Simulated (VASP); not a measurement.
# GaSb: single point with PBE

GaSb:

```
Ga Sb
1.0
     3.71114    0.00000    0.00000
     0.00000    3.71114    0.00000
     0.00000    0.00000    3.71114
Ga Sb
1 1
Direct
  0.00000 0.00000 0.00000
  0.50000 0.50000 0.50000
```

Measurements of this composition are mostly on another form, of space group No. 216.

The cell isn't the ideal one: Tl replaced by Ga, lengths x 0.951, strained and moved within the space group.

```yaml
Program: VASP 6.6.1
Task: single point
Functional: PBE
Potentials_or_basis: VASP PAW PBE potentials, release 64 (Ga_d, Sb)
Cutoff: 520 eV
k_mesh: 6 × 6 × 6
Occupations: gaussian, width 0.1 eV
Spin: no spin polarisation
Dipole_correction: no
Further_INCAR_settings: ALGO = Normal; EDIFF = 1e-06; NBANDS = 16
```

```json
{"Pressure": "-3.1 GPa", "Band gap on the k mesh": "none (metal or under the smearing width)"}
```

Levels at points of the mesh, in eV from the Fermi level:
| k point | band 5 | band 6 | band 7 | band 8 | band 9 | band 10 | band 11 | band 12 | band 13 | band 14 |
| --- | --- | --- | --- | --- | --- | --- | --- | --- | --- | --- |
| (0.00, 0.00, 0.00) | -14.66 | -11.45 | -2.56 | -0.42 | -0.42 | -0.42 | 4.20 | 4.20 | 7.90 | 7.90 |
| (0.50, 0.00, 0.00) | -14.66 | -9.73 | -7.30 | 1.52 | 1.52 | 1.89 | 2.44 | 3.62 | 3.62 | 6.23 |
| (0.50, 0.50, 0.00) | -14.64 | -8.35 | -4.83 | -4.27 | -4.27 | 2.46 | 4.97 | 5.82 | 5.82 | 7.60 |
| (0.50, 0.50, 0.50) | -14.64 | -7.35 | -3.38 | -2.12 | -2.12 | -2.12 | -0.34 | -0.34 | -0.34 | 16.37 |

Wall time 11 s on 1 thread of Intel(R) Xeon(R) Platinum 8559C (Emerald Rapids), with other jobs on the host, peak memory 0.16 GiB.

Spin-orbit coupling is left out, which matters for the levels of Sb.
